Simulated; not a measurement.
# YbPd2 (P1): convergence with k mesh

Aim: find how far k mesh must go before the results for YbPd2 settle, at PBE. This setting moves, with any that are tied to it; all else stays.

Everything below comes from runs of the program. Logs are shortened: lines on timing, memory, paths and dates and some standing lists are left out, and cuts for length are marked.

## (1) The cell of the first run

The typed cell holds 3 atoms: a = 5.126 Å, b = 5.126 Å, c = 5.126 Å, α = 135.85°, β = 135.85°, γ = 64.21°.

The cell comes from a database or a generator and needn't be the stable form of this composition.

The cell isn't the ideal one: atoms moved at random, drawn with an rms of 0.05 Å.

## (2) With k mesh 2 × 2 × 3

input.yaml reads:

```yaml
crystal:
  lattice:
    - [-1.926636, 1.926636, 4.342278]
    - [1.926636, -1.926636, 4.342278]
    - [1.926636, 1.926636, -4.342278]
  atoms:
    - { symbol: Yb, position: [0.001707, 0.02153, 0.025279], spin: 1.0 }
    - { symbol: Pd, position: [0.233438, 0.729451, 0.470415] }
    - { symbol: Pd, position: [0.762612, 0.257651, 0.521127] }
hamiltonian:
  xc: pbe
  pseudopotentials: { kind: paw }
magnetization:
  spin_polarized: true
kpoints:
  mp_grid: { grid: [2, 2, 3] }
scf:
  occupations: { method: gaussian, width: 0.05 }
output:
  forces: true
  stress: true
  eigenvalues: true
```

Potentials or basis: built-in PAW.

Started as:

```
$ dft run input.yaml --threads 2 --pin off --max-ram 5632MiB --backend cpu --events-out ev --progress --plain --runs-dir out
```

Output:

```text
Warning: where an SCF of this run starts from atoms to list the orders of its open shells, Yb (site 0, from 0) starts with 0.44 μB on its 4f shell and 0.44 μB on its 5d shell, in the place of the 1.00 μB that the deck gives it: its open shells can hold no more by Hund's first rule. To start from spheres of the given moment, type scf.initial_density.shell_occupations: []
Warning: RAYON_NUM_THREADS=2 ignored (pool sized by the plan → 2); use --threads N
Engine: dft, aarch64-unknown-linux-gnu
Pseudopotentials: kind: paw
Pseudopotential: Yb, paw, valence charge 24, recommended cutoff 420 eV (normal), Yb.paw
Pseudopotential: Pd, paw, valence charge 18, recommended cutoff 420 eV (normal), Pd.paw
Functional definition: PBE
  parameter kappa = 0.804
  parameter beta = 0.06672455060314922
  exchange = pbe_x(kappa = kappa, mu = beta*pi^2/3)
  correlation = pbe_c(beta = beta)
Crystal: 3 atoms, lattice volume = 64.473 Å³
Basis set: ecut = 420 eV, 1299 PW (Γ), exchange–correlation on 72×72×72 points (8 copies of the dense FFT grid, shifted against one another)
Bands: 37, of which v1, the nominal top of the filled ones, is band 30 counted from 1 (29 counted from 0)
Symmetry: 1 space group operations
Space group: P1 (ITA 1), of the structure as read, at distance tolerance 4.0e-5 Å
Magnetic group: BNS 1.1 (UNI 1), of the structure as read, at distance tolerance 4.0e-5 Å
k-points: 8 of 12 (time reversal used)
Non-local potential: Yb, projectors of the file, l = 0: 3, l = 1: 2, l = 2: 2, l = 3: 3
Non-local potential: Pd, projectors of the file, l = 0: 2, l = 1: 2, l = 2: 2, l = 3: 1
PAW form: soft (Blöchl's): semilocal exchange-correlation on the pseudo side does not see the compensation charge
PAW one-centre angular grid: Yb, 590 points (default); XC on 64 Gauss nodes
PAW one-centre angular grid: Pd, 590 points (default); XC on 64 Gauss nodes
Initial density: superposition of atomic densities (chi_scale 0.1, normalization cell)
Starting moments: Σ|m| = 1 μB on 1 of 3 sites
Initial wavefunctions: pseudopotential atomic-orbital guess
Functional: x = pbe(κ = 0.804, μ = 0.2195149727645171), c = pbe(β = 0.06672455060314922)
SCF iter   1: F=—  HF=-27745.612411 eV  |F-HF|=—  |Δ(HF+E_count)|=         —  Δρ=8.57e-2 (↑7.69e-2 ↓8.57e-2)  dr2=2.37e1  dr2_m=1.44e-1  M=0.603 μB ∫|m|=0.603 μB  β_m=0.30  ethr=3.10e-3  ⟨swp⟩=5.9  Hψ=2291  notcnv=0
Mixer restart at iter 1: flushing history
preconditioner: auto → Kerker (q_TF=auto, 2.696 Å⁻¹)  [metal: Δε(μ)=0.028 eV  Ē_g=8.095 eV  σ=0.050 eV  W_gap=0.29  n_scr=14 (ndim 8)  ℏωp=30.0 eV  f_vac=0.047  D(μ)=10.44/eV (n_scr^D=186)]
spin=Collinear: Kerker preconditioning applied to the charge; magnetization (m = ρ↑ − ρ↓) channel mixes plain (no charge-response kernel on spin).
SCF iter   2: F=—  HF=-27742.710660 eV  |F-HF|=—  |Δ(HF+E_count)|=    2.90e0  Δρ=2.71e-2 (↑2.54e-2 ↓2.71e-2)  dr2=1.99e0  dr2_m=9.25e-3  M=0.488 μB ∫|m|=0.488 μB  β_m=0.35  ethr=3.10e-3  ⟨swp⟩=2.9  Hψ=1308  notcnv=0  defer=20
SCF iter   3: F=—  HF=-27742.390738 eV  |F-HF|=—  |Δ(HF+E_count)|=   3.20e-1  Δρ=1.20e-2 (↑1.16e-2 ↓1.20e-2)  dr2=2.32e-1  dr2_m=2.99e-3  M=0.500 μB ∫|m|=0.501 μB  β_m=0.43  ethr=3.10e-3  ⟨swp⟩=3.0  Hψ=1156  notcnv=0  defer=20
SCF iter   4: F=—  HF=-27742.373002 eV  |F-HF|=—  |Δ(HF+E_count)|=   1.77e-2  Δρ=8.29e-3 (↑6.23e-3 ↓8.29e-3)  dr2=7.35e-2  dr2_m=2.97e-3  M=0.500 μB ∫|m|=0.502 μB  β_m=0.45  ethr=3.86e-4  ⟨swp⟩=3.0  Hψ=992  notcnv=0  defer=20
SCF iter   5: F=—  HF=-27742.380860 eV  |F-HF|=—  |Δ(HF+E_count)|=   7.86e-3  Δρ=3.84e-3 (↑2.62e-3 ↓3.84e-3)  dr2=3.60e-2  dr2_m=1.29e-3  M=0.500 μB ∫|m|=0.510 μB  β_m=0.72  ethr=1.22e-4  ⟨swp⟩=3.4  Hψ=1293  notcnv=0  defer=20
SCF iter   6: F=—  HF=-27742.379996 eV  |F-HF|=—  |Δ(HF+E_count)|=   8.65e-4  Δρ=1.88e-3 (↑7.55e-4 ↓1.88e-3)  dr2=7.71e-3  dr2_m=3.34e-4  M=0.500 μB ∫|m|=0.512 μB  β_m=0.86  ethr=6.00e-5  ⟨swp⟩=2.2  Hψ=850  notcnv=0  defer=20
SCF iter   7: F=—  HF=-27742.379995 eV  |F-HF|=—  |Δ(HF+E_count)|=   6.45e-7  Δρ=6.24e-4 (↑5.57e-4 ↓6.24e-4)  dr2=1.51e-3  dr2_m=1.25e-5  M=0.500 μB ∫|m|=0.513 μB  β_m=0.86  ethr=1.28e-5  ⟨swp⟩=2.0  Hψ=1094  notcnv=0  defer=20
SCF iter   8: F=—  HF=-27742.379929 eV  |F-HF|=—  |Δ(HF+E_count)|=   6.58e-5  Δρ=4.95e-4 (↑4.74e-4 ↓4.95e-4)  dr2=9.83e-4  dr2_m=7.72e-6  M=0.500 μB ∫|m|=0.512 μB  β_m=0.83  ethr=2.51e-6  ⟨swp⟩=2.1  Hψ=1068  notcnv=0  defer=20
SCF iter   9: F=—  HF=-27742.379837 eV  |F-HF|=—  |Δ(HF+E_count)|=   9.19e-5  Δρ=2.95e-4 (↑2.95e-4 ↓2.59e-4)  dr2=3.02e-4  dr2_m=2.86e-6  M=0.500 μB ∫|m|=0.512 μB  β_m=0.92  ethr=1.64e-6  ⟨swp⟩=2.3  Hψ=913  notcnv=0  defer=20
SCF iter  10: F=—  HF=-27742.379822 eV  |F-HF|=—  |Δ(HF+E_count)|=   1.48e-5  Δρ=1.31e-4 (↑4.18e-5 ↓1.31e-4)  dr2=1.55e-5  dr2_m=2.22e-6  M=0.500 μB ∫|m|=0.512 μB  β_m=0.96  ethr=5.04e-7  ⟨swp⟩=2.3  Hψ=859  notcnv=0  defer=20
SCF iter  11: F=—  HF=-27742.379832 eV  |F-HF|=—  |Δ(HF+E_count)|=   9.20e-6  Δρ=2.32e-5 (↑1.57e-5 ↓2.32e-5)  dr2=9.34e-7  dr2_m=7.39e-8  M=0.500 μB ∫|m|=0.512 μB  β_m=0.98  ethr=2.59e-8  ⟨swp⟩=2.9  Hψ=1212  notcnv=0  defer=20
SCF iter  12: F=—  HF=-27742.379832 eV  |F-HF|=—  |Δ(HF+E_count)|=   8.38e-7  Δρ=1.19e-5 (↑9.88e-6 ↓1.19e-5)  dr2=3.63e-7  dr2_m=5.11e-9  M=0.500 μB ∫|m|=0.512 μB  β_m=0.99  ethr=1.56e-9  ⟨swp⟩=2.0  Hψ=1049  notcnv=0  defer=20
SCF iter  13: F=—  HF=-27742.379832 eV  |F-HF|=—  |Δ(HF+E_count)|=   7.73e-8  Δρ=7.95e-6 (↑2.47e-6 ↓7.95e-6)  dr2=4.94e-8  dr2_m=7.02e-9  M=0.500 μB ∫|m|=0.512 μB  β_m=0.99  ethr=6.06e-10  ⟨swp⟩=2.5  Hψ=1084  notcnv=0  defer=20
SCF iter  14: F=—  HF=-27742.379832 eV  |F-HF|=—  |Δ(HF+E_count)|=   8.00e-8  Δρ=3.00e-6 (↑9.55e-7 ↓3.00e-6)  dr2=8.46e-9  dr2_m=1.33e-9  M=0.500 μB ∫|m|=0.512 μB  β_m=1.00  ethr=8.24e-11  ⟨swp⟩=2.9  Hψ=1152  notcnv=0  defer=20
SCF iter  15: F=—  HF=-27742.379832 eV  |F-HF|=—  |Δ(HF+E_count)|=   2.67e-8  Δρ=4.50e-6 (↑1.97e-6 ↓4.50e-6)  dr2=3.12e-8  dr2_m=1.06e-9  M=0.500 μB ∫|m|=0.512 μB  β_m=0.83  ethr=1.41e-11  ⟨swp⟩=2.9  Hψ=1150  notcnv=0  defer=20  recentre
iter 16 did not close the SCF: its close was put off for a magnetic moment that had not settled (scf_convergence_deferred on its scf_iter line)
SCF iter  16: F=-27742.379832 eV  HF=-27742.379832 eV  |F-HF|=9.97e-9  |Δ(HF+E_count)|=   7.96e-9  Δρ=3.83e-6 (↑5.73e-7 ↓3.83e-6)  dr2=9.84e-9  dr2_m=1.87e-9  M=0.500 μB ∫|m|=0.512 μB  β_m=0.92  ethr=1.41e-11  ⟨swp⟩=9.9  Hψ=2786  notcnv=0
SCF iter  17: F=-27742.379832 eV  HF=-27742.379832 eV  |F-HF|=2.81e-9  |Δ(HF+E_count)|=  7.28e-11  Δρ=1.64e-6 (↑3.23e-7 ↓1.64e-6)  dr2=2.38e-9  dr2_m=3.22e-10  M=0.500 μB ∫|m|=0.512 μB  ethr=1.41e-11  ⟨swp⟩=3.0  Hψ=1946  notcnv=0
SCF 1 converged in 17 iterations: F = -27742.379832 eV  dr2 = 2.38e-9
SCF converged after 17 iterations
Magnetization: 0.5000 μB (30.2500 up, 29.7500 down)
Absolute magnetization: 0.5118 μB (∫|ρ↑−ρ↓|, with the PAW one-centre terms)
Spin contamination: 0.0006 ħ² per cell (⟨S²⟩ above its minimum at these occupations)
Per-site moments (μB) at R_I (Å): [(0.4206376290332286, 1.1494936826784201), (0.035573922483003215, 1.0669989751711138), (0.036373171989848144, 1.0669989751711138)]
Free energy (F): -27742.379832 eV
Harris-Foulkes:  -27742.379832 eV  (|F-HF|=2.81e-9)
Internal energy: -27742.370299 eV  (E = F + TS)
E sigma→0 (E₀):  -27742.375066 eV
Entropy (-TS):   -0.009533 eV (-3.178 meV/atom)
Fermi energy:    14.234155 eV
--- Per-component energies (eV) ---
  E_band       = -372.292386
  E_kinetic    = 1392.819541
  E_local      = -10408.611319  (includes V_loc(G=0)·N_el)
  E_nonlocal   = 968.648764
  E_hartree    = 4418.826514
  E_xc         = -504.616244
  E_vxc        = -631.650758  (∫ρ·V_xc dr)
  E_paw        = -14847.109080  (= ΣΔE_a)
  E_vpaw       = -531.149487  (= ΣTr[D̂ρ^β])
  E_aug_tail   = 0.000419  (compensation charges beyond the density's cutoff)
  E_ewald      = -8762.328895
  E_smearing   = -0.009533  (= −TS)
  E_closure    = 0.000000  (closes the sum)
  Σ components = -27742.379832   (vs F -27742.379832, Δ=0.00e0)
--- Forces (eV/Å), atoms counted from 1 ---
  atom   1  Yb    -0.30111224    -0.03706650    -0.12429174
  atom   2  Pd     0.93956983     0.74162306     0.17090888
  atom   3  Pd    -0.63845749    -0.70455697    -0.04661710
  max |Σ_I F_I| component: 4.02e-7 eV/Å
--- Stress (GPa, compression-positive) ---
        1.168059       1.784208       1.703270
        1.784205       1.084580      -0.423288
        1.703258      -0.423277       2.644166
  P = ⅓ Tr σ = 1.6323 GPa (16.323 kbar)
--- Band table (eV; the first three rows and the last of 16) ---
  k-point 0 ↑: bands = ["-69.4756", "-69.4288", "-37.0702", "-35.3348", "-35.2837", "-35.2393", "-35.1955", "-35.0768", "-35.0636", "-9.3078", "-9.2748", "-9.2647", "8.7738", "10.3535", "10.4020", "10.5799", "11.4729", "11.5618", "12.6204", "13.0093", "13.0444", "13.6482", "13.7124", "13.7353", "13.7484", "13.7669", "13.8029", "13.8171", "14.0030", "14.9796", "16.0102", "17.4946", "17.6251", "17.6661", "18.1047", "20.5414", "24.6062"]
  k-point 1 ↑: bands = ["-69.4600", "-69.4442", "-37.0682", "-35.3089", "-35.3029", "-35.2248", "-35.2106", "-35.1044", "-35.0483", "-9.3635", "-9.3572", "-9.2777", "10.5011", "10.8523", "11.4082", "11.5611", "11.6074", "11.9145", "12.3370", "12.5291", "12.7540", "13.0109", "13.0886", "13.6689", "13.7091", "13.7420", "13.7504", "13.7628", "13.7757", "13.8215", "16.2408", "17.1436", "17.2959", "17.9496", "18.6481", "18.8686", "22.7476"]
  k-point 2 ↑: bands = ["-69.4600", "-69.4443", "-37.0715", "-35.2780", "-35.2318", "-35.2159", "-35.1782", "-35.1618", "-35.1311", "-9.4006", "-9.2907", "-9.2642", "10.9795", "11.5425", "11.6155", "11.6993", "11.7452", "11.8480", "11.9146", "12.1965", "12.3341", "12.5351", "12.9933", "13.4407", "13.4900", "13.7343", "13.7506", "13.7780", "13.7958", "13.8569", "14.0732", "15.8190", "18.7363", "18.7873", "19.5214", "20.4590", "21.2853"]
  k-point 7 ↓: bands = ["-69.4422", "-69.4058", "-36.8998", "-35.2695", "-35.2558", "-35.1950", "-35.1689", "-35.0935", "-35.0317", "-9.2073", "-9.1776", "-9.1695", "10.3416", "10.4753", "10.9439", "11.2132", "11.4469", "11.7852", "11.9707", "12.6158", "13.1521", "13.6225", "13.6381", "13.6992", "13.9337", "13.9514", "14.0327", "14.1016", "14.1378", "14.2001", "14.2300", "17.4880", "17.6663", "19.7373", "19.9667", "20.7394", "21.0488"]
```

It took 3.6 s on 2 threads of Arm Neoverse V2, shared host; peak memory 0.36 GiB.

What came out:

```yaml
Free_energy: -27742.3798 eV
Pressure: 1.6 GPa
Largest_force: 1.209 eV/Å
Band_gap_on_the_k_mesh: none (metal or under the smearing width)
Net_moment: 0.50 μB per cell
Absolute_moment: 0.51 μB per cell
Site_moments: Yb +0.42; Pd +0.04 μB
```

## (3) With k mesh 3 × 3 × 4

Edit input.yaml of step 2 so:

```diff
@@ -15,3 +15,3 @@
 kpoints:
-  mp_grid: { grid: [2, 2, 3] }
+  mp_grid: { grid: [3, 3, 4] }
 scf:
```

Potentials or basis: built-in PAW.

Started as:

```
$ dft run input.yaml --threads 2 --pin off --max-ram 5632MiB --backend cpu --events-out ev --progress --plain --runs-dir out
```

Run time: 10 s. Hardware: 2 threads of Arm Neoverse V2, shared host; peak memory 0.41 GiB.

Results:

| Quantity | Value |
| --- | --- |
| Free energy | -27741.9260 eV |
| Pressure | 2.8 GPa |
| Largest force | 1.072 eV/Å |
| Band gap on the k mesh | none (metal or under the smearing width) |
| Net moment | 0.36 μB per cell |
| Absolute moment | 0.36 μB per cell |
| Site moments | Yb +0.30; Pd +0.02 μB |

## (4) With k mesh 4 × 4 × 5

Edit input.yaml of step 3 so:

```diff
@@ -15,3 +15,3 @@
 kpoints:
-  mp_grid: { grid: [3, 3, 4] }
+  mp_grid: { grid: [4, 4, 5] }
 scf:
```

Started as:

```
$ dft run input.yaml --threads 2 --pin off --max-ram 5632MiB --backend cpu --events-out ev --progress --plain --runs-dir out
```

Run time: 21 s. Hardware: 2 threads of Arm Neoverse V2, shared host; peak memory 0.49 GiB.

Results:

```
Free energy            : -27741.9361 eV
Pressure               : 2.6 GPa
Largest force          : 1.022 eV/Å
Band gap on the k mesh : none (metal or under the smearing width)
Net moment             : 0.16 μB per cell
Absolute moment        : 0.21 μB per cell
Site moments           : Yb +0.17; Pd +0.01 μB
```

## (5) With k mesh 4 × 4 × 6

Edit input.yaml of step 4 so:

```diff
@@ -15,3 +15,3 @@
 kpoints:
-  mp_grid: { grid: [4, 4, 5] }
+  mp_grid: { grid: [4, 4, 6] }
 scf:
```

Started as:

```
$ dft run input.yaml --threads 2 --pin off --max-ram 5632MiB --backend cpu --events-out ev --progress --plain --runs-dir out
```

It took 30 s on 2 threads of Arm Neoverse V2, shared host; peak memory 0.52 GiB.

What came out:

| Quantity | Value |
| --- | --- |
| Free energy | -27741.9119 eV |
| Pressure | 2.6 GPa |
| Largest force | 1.020 eV/Å |
| Band gap on the k mesh | none (metal or under the smearing width) |
| Net moment | 0.28 μB per cell |
| Absolute moment | 0.29 μB per cell |
| Site moments | Yb +0.25; Pd +0.01 μB |

## (6) With k mesh 6 × 6 × 7

Edit input.yaml of step 5 so:

```diff
@@ -15,3 +15,3 @@
 kpoints:
-  mp_grid: { grid: [4, 4, 6] }
+  mp_grid: { grid: [6, 6, 7] }
 scf:
```

Potentials or basis: built-in PAW.

Started as:

```
$ dft run input.yaml --threads 2 --pin off --max-ram 5632MiB --backend cpu --events-out ev --progress --plain --runs-dir out
```

Wall time 100 s (2 threads of Arm Neoverse V2, shared host); peak memory 0.76 GiB.

The run converged. Its results:

```
Free energy            : -27741.9423 eV
Pressure               : 2.6 GPa
Largest force          : 1.022 eV/Å
Band gap on the k mesh : none (metal or under the smearing width)
Net moment             : 0.25 μB per cell
Absolute moment        : 0.26 μB per cell
Site moments           : Yb +0.24; Pd +0.01 μB
```

## (7) With k mesh 7 × 7 × 9

Edit input.yaml of step 6 so:

```diff
@@ -15,3 +15,3 @@
 kpoints:
-  mp_grid: { grid: [6, 6, 7] }
+  mp_grid: { grid: [7, 7, 9] }
 scf:
```

Started as:

```
$ dft run input.yaml --threads 2 --pin off --max-ram 5632MiB --backend cpu --events-out ev --progress --plain --runs-dir out
```

Wall time 2 min (2 threads of Arm Neoverse V2, shared host); peak memory 1 GiB.

The run converged. Its results:

- Free energy: -27741.9386 eV
- Pressure: 2.5 GPa
- Largest force: 1.016 eV/Å
- Band gap on the k mesh: none (metal or under the smearing width)
- Net moment: 0.26 μB per cell
- Absolute moment: 0.27 μB per cell
- Site moments: Yb +0.25; Pd +0.01 μB

## (8) With k mesh 9 × 9 × 11

Edit input.yaml of step 7 so:

```diff
@@ -15,3 +15,3 @@
 kpoints:
-  mp_grid: { grid: [7, 7, 9] }
+  mp_grid: { grid: [9, 9, 11] }
 scf:
```

Started as:

```
$ dft run input.yaml --threads 2 --pin off --max-ram 5632MiB --backend cpu --events-out ev --progress --plain --runs-dir out
```

It took 4.7 min on 2 threads of Arm Neoverse V2, shared host; peak memory 1.7 GiB.

It converged, with:

```
Free energy            : -27741.9372 eV
Pressure               : 2.6 GPa
Largest force          : 1.026 eV/Å
Band gap on the k mesh : none (metal or under the smearing width)
Net moment             : 0.24 μB per cell
Absolute moment        : 0.26 μB per cell
Site moments           : Yb +0.23; Pd +0.01 μB
```

## (9) With k mesh 10 × 10 × 13

Edit input.yaml of step 8 so:

```diff
@@ -15,3 +15,3 @@
 kpoints:
-  mp_grid: { grid: [9, 9, 11] }
+  mp_grid: { grid: [10, 10, 13] }
 scf:
```

Potentials or basis: built-in PAW.

Started as:

```
$ dft run input.yaml --threads 2 --pin off --max-ram 5632MiB --backend cpu --events-out ev --progress --plain --runs-dir out
```

Run time: 9.7 min. Hardware: 2 threads of Arm Neoverse V2, shared host; peak memory 2.3 GiB.

It converged, with:

```yaml
Free_energy: -27741.9370 eV
Pressure: 2.6 GPa
Largest_force: 1.015 eV/Å
Band_gap_on_the_k_mesh: none (metal or under the smearing width)
Net_moment: 0.26 μB per cell
Absolute_moment: 0.27 μB per cell
Site_moments: Yb +0.24; Pd +0.01 μB
```

## (10) With k mesh 12 × 12 × 16

Edit input.yaml of step 9 so:

```diff
@@ -15,3 +15,3 @@
 kpoints:
-  mp_grid: { grid: [10, 10, 13] }
+  mp_grid: { grid: [12, 12, 16] }
 scf:
```

Started as:

```
$ dft run input.yaml --threads 2 --pin off --max-ram 5632MiB --backend cpu --events-out ev --progress --plain --runs-dir out
```

It took 3.6 min on 2 threads of Arm Neoverse V2, shared host.

The calculation hadn't finished when its time ran out.

## (11) Result

| k mesh | energy less the tightest run, at zero smearing (meV/atom) | pressure (GPa) | largest force (eV/Å) | absolute moment (μB) | SCF cycles | CPU time (s) | peak memory (GiB) |
| --- | --- | --- | --- | --- | --- | --- | --- |
| 2 × 2 × 3 | -147.89 | 1.63 | 1.209 | 0.51 | 17 | 7 | 0.36 |
| 3 × 3 × 4 | 3.47 | 2.76 | 1.072 | 0.36 | 20 | 20 | 0.41 |
| 4 × 4 × 5 | -0.37 | 2.64 | 1.022 | 0.21 | 21 | 42 | 0.49 |
| 4 × 4 × 6 | 7.93 | 2.61 | 1.020 | 0.29 | 23 | 59 | 0.52 |
| 6 × 6 × 7 | -1.76 | 2.55 | 1.022 | 0.26 | 27 | 200 | 0.76 |
| 7 × 7 × 9 | -0.49 | 2.55 | 1.016 | 0.27 | 23 | 240 | 1 |
| 9 × 9 × 11 | -0.15 | 2.58 | 1.026 | 0.26 | 25 | 560 | 1.7 |
| 10 × 10 × 13 | 0.00 | 2.57 | 1.015 | 0.27 | 31 | 1100 | 2.3 |
| 12 × 12 × 16 | timed out after 220 s | - | - | - | - | - | - |

Against the tightest run, the energy stays within 1 meV/atom from 7 × 7 × 9 on; the pressure stays within 0.1 GPa from 4 × 4 × 5 on; the absolute moment stays within 0.02 μB from 6 × 6 × 7 on. Not settled before the last step: the largest force (to 0.005 eV/Å). Meshes of other sizes hit other points, so gaps and Fermi surfaces needn't settle smoothly. The tightest run that finished is the yardstick and may itself not be fully converged.

Caveats: spin-orbit coupling is left out, which moves the levels of the heavy elements; without U or exact exchange the f levels are misplaced, which can close gaps and shift moments and volumes.
